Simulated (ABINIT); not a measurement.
CdI2:

```
I Cd
1.0
     4.24400    0.00000    0.00000
    -2.12200    3.67541    0.00000
     0.00000    0.00000    6.85900
I Cd
2 1
Direct
  0.66667 0.33333 0.75080
  0.33333 0.66667 0.24920
  0.00000 0.00000 0.00000
```

Base run:

| Property | Result |
| --- | --- |
| Program | ABINIT 10.8.3 (patched build) |
| Functional | PBEsol |
| Potentials or basis | PseudoDojo NC SR PBEsol v0.4.1 standard |
| Cutoff | 1279 eV |
| k mesh | 5 × 5 × 3 |
| Occupations | fermi-dirac, width 0.05 eV |
| Spin | no spin polarisation |

Its results: band gap on the k mesh 2.36 eV, indirect (least direct gap 2.51 eV); pressure -0.5 GPa; largest force 0.088 eV/Å.

Problem. The run is repeated on the same cell with these changes: functional from PBEsol to PBE; potentials or basis from PseudoDojo NC SR PBEsol v0.4.1 standard to PseudoDojo NC SR PBE v0.4.1 standard; cutoff from 1279 eV to 1442 eV. What comes out?

Solution. Band gap on the k mesh 2.44 eV, indirect (least direct gap 2.62 eV); pressure 1.9 GPa; largest force 0.124 eV/Å.

Caveats: spin-orbit coupling is left out, which moves the levels of the heavy elements; an odd mesh through Γ misses points on the zone boundary, where band edges often lie; this functional lacks dispersion, which binds the layers, so the pressure and a relaxed spacing across them are unreliable.

Wall time of the runs with 3 atoms in the input: PBEsol single point, 2.9 min; PBE single point, 3.4 min. They ran on one thread of Arm Neoverse V1. Launch command: `abinit run.abi > log 2>&1`. The times give a sense of scale, and aren't a controlled comparison. The hosts were shared with other jobs.
